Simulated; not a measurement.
ZrB:

```
CELL_PARAMETERS angstrom
0.00000 2.32500 2.32500
2.32500 0.00000 2.32500
2.32500 2.32500 0.00000
ATOMIC_POSITIONS crystal
Zr 0.00000 0.00000 0.00000
B 0.50000 0.50000 0.50000
```

| Quantity | Value |
| --- | --- |
| Program | unnamed code |
| Task | relaxation of cell and atoms |
| Functional | LDA |
| Potentials or basis | built-in PAW |
| Cutoff | 420 eV (not typed: the program's choice for these potentials) |
| k mesh | 10 × 10 × 10 |
| Occupations | fermi-dirac, width 0.05 eV |
| Spin | no spin polarisation |
| Hubbard terms | Zr d U = 4 eV |

At the start: volume 12.57 Å³/atom.

Q: How do energy, volume and symmetry change on relaxing?

A: It ends after 7 steps and the volume is 14.56 Å³/atom (+15.9 %); space group Fm-3m (No. 225, to 0.05 Å).

Step by step:
```csv
step,energy change (eV),largest force (eV/Å),volume (Å³)
1,0.0000,0.0000,25.14
2,-0.3488,0.0000,28.99
3,-0.3489,0.0000,29.07
4,-0.3489,0.0000,29.09
5,-0.3534,0.0000,29.09
6,-0.3534,0.0000,29.12
7,-0.3534,0.0000,29.12
```

Final structure:
```xyz
2
Lattice="0.0000 2.4419 2.4419 2.4419 0.0000 2.4419 2.4419 2.4419 0.0000" Properties=species:S:1:pos:R:3 pbc="T T T"
Zr    0.0000    0.0000    0.0000
B     2.4419    2.4419    2.4419
```

Caveat: the volume moved by over 15 %; the plane-wave basis is chosen anew once the cell has moved, so the energies of steps on either side of that aren't comparable; U without spin polarisation on a metal has little footing; the PAW data sets come from PBE, with cores solved anew for the run's functional, which leaves a small shift of forces and pressure; the U is typed as a test and isn't derived for this compound.

Time and hardware: the LDA+U cell relaxation behind this (2 atoms in its input) took 5.2 s (wall time) on 2 threads of Arm Neoverse V2, with a peak memory of 0.3 GiB. Launch command: `dft run input.yaml --threads 2 --pin off --max-ram 5632MiB --backend cpu --events-out ev --progress --plain --runs-dir out`. The host was shared with other jobs. The program was a development build.
